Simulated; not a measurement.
A plane-wave DFT run (scalar-relativistic PAW potentials unless the input names others): input and command.

```yaml
crystal:
  lattice:
    - [3.2409411521, 0.0, 0.0]
    - [-1.620470576, 2.8067373698, 0.0]
    - [0.0, 0.0, 5.0767610569]
  atoms:
    - { symbol: zr, position: [0.0, 0.0, 0.0] }
    - { symbol: S, position: [0.3333333333, 0.6666666667, 0.3059676511] }
    - { symbol: S, position: [0.6666666667, 0.3333333333, 0.6940323489] }
basis:
  ecutwfc: 420
kpoints:
  mp_grid: { grid: [12, 12, 8] }
hamiltonian:
  xc: lda
scf:
  occupations: { method: fermi_dirac, width: 0.15 }
  max_iter: 100
output:
  forces: true
  eigenvalues: true
  stress: true
```

```bash
dft run input.yaml --threads 1 --pin off --max-ram 3072MiB --backend cpu --events-out ev --progress --plain --runs-dir out
```

Q: What is wrong with this input?

A: The program refuses it, because of an unknown element (crystal.atoms[0].symbol: "Zr" → "zr"). With the sound run's settings it is accepted.

Abridged log:
```
Error: YAML parse error: error: line 7 column 17: `zr` is not an element symbol (H … Og, case-exact)
 --> <input>:7:17
  |
5 |     - [0.0, 0.0, 5.0767610569]
6 |   atoms:
7 |     - { symbol: zr, position: [0.0, 0.0, 0.0] }
  |                 ^ `zr` is not an element symbol (H … Og, case-exact)
8 |     - { symbol: S, position: [0.3333333333, 0.6666666667, 0.3059676511] }
9 |     - { symbol: S, position: [0.6666666667, 0.3333333333, 0.6940323489] }
  |
```